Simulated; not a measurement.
Here is a calculation.

File input.yaml:

```yaml
crystal:
  lattice:
    - [3.536, 0.0, 0.0]
    - [-1.768, 3.0622658278, 0.0]
    - [0.0, 0.0, 6.004]
  atoms:
    - { symbol: Se, position: [0.6666666667, 0.3333333333, 0.7448] }
    - { symbol: Se, position: [0.3333333333, 0.6666666667, 0.2552] }
    - { symbol: Ti, position: [0.0, 0.0, 0.0] }
kpoints:
  mp_grid: { grid: [9, 9, 5] }
scf:
  occupations: { method: fermi_dirac, width: 0.05 }
hamiltonian:
  xc: pbesol
  pseudopotentials: { kind: all_electron, lapw: { basis_error: 0.002 } }
  hubbard:
    sites: [{ species: Ti, l: d, u_eff: 8 }]
    double_counting: fll
    projectors: ortho-atomic
output:
  forces: true
  stress: true
  eigenvalues: true
  dos: { projected: false, de: 0.1, e_range: [-10, 8] }
```

Potentials or basis: all-electron LAPW, scalar-relativistic.

Run with:

```sh
$ dft run input.yaml --threads 2 --pin off --max-ram 8192MiB --backend cpu --events-out ev --progress --plain --runs-dir out
```

Task: Predict the band gap on the k mesh.

Result: 1.02 eV, indirect (least direct gap 1.53 eV).

Task: Predict the largest force.

Result: 0.328 eV/Å.

Task: Predict the pressure.

Result: 7.1 GPa.

States per cell in windows of 1 eV (zero at the valence-band top; states under -8 eV left out):
| from (eV) | total |
| --- | --- |
| -8.0 | 0.00 |
| -7.0 | 0.00 |
| -6.0 | 1.01 |
| -5.0 | 2.58 |
| -4.0 | 3.79 |
| -3.0 | 2.48 |
| -2.0 | 1.67 |
| -1.0 | 0.46 |
| 0.0 | 0.00 |
| 1.0 | 3.69 |
| 2.0 | 4.39 |
| 3.0 | 1.92 |
| 4.0 | 0.15 |
| 5.0 | 1.12 |
| 6.0 | 0.73 |
| 7.0 | 0.00 |

Caveat: an odd mesh through Γ misses points on the zone boundary, where band edges often lie; this functional lacks dispersion, which binds the layers, so the pressure and a relaxed spacing across them are unreliable.

Timing: the run behind this (3 atoms in its input) needed 41 s of wall time on 2 threads of Intel Xeon at 2.5 GHz (Skylake/Cascade Lake), with a peak memory of 0.48 GiB. The host was shared with other jobs. The program was a development build.
